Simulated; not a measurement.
## ZrRh: what relativity and spin–orbit coupling change

```yaml
crystal:
  lattice:
    - [3.29500, 0.00000, 0.00000]
    - [0.00000, 3.29500, 0.00000]
    - [0.00000, 0.00000, 3.29500]
  atoms:
    - { symbol: Zr, position: [0.50000, 0.50000, 0.50000] }
    - { symbol: Rh, position: [0.00000, 0.00000, 0.00000] }
```

Atoms are numbered in the order listed.

The cell is COD entry 1523579, as deposited and not checked against the literature; nothing was relaxed.

Spin polarisation is left out, and whether a magnetic state lies lower isn't shown here.

One fixed cell is solved with PBE by LAPW (all electrons) under different relativistic treatments. Pressure is positive in compression.

Settings: a Γ-centred 10×10×10 k mesh, Fermi–Dirac smearing of 0.03 eV, basis error target 0.25 meV/atom, no spin polarisation.

```json
{"setting": "scalar-relativistic", "P (GPa)": "-0.30", "lowest level at Γ above −25 eV, from the valence-band top or, without a gap, the Fermi level (eV)": "-6.98"}
{"setting": "non-relativistic", "P (GPa)": "2.97", "lowest level at Γ above −25 eV, from the valence-band top or, without a gap, the Fermi level (eV)": "-6.20"}
{"setting": "with spin–orbit coupling", "P (GPa)": "-0.24", "lowest level at Γ above −25 eV, from the valence-band top or, without a gap, the Fermi level (eV)": "-6.98"}
```

Timing: 3 timed runs behind this (inputs of 2 atoms) took 8.9 to 85 s of wall time each, on one thread (processor not recorded). The program was a development build.
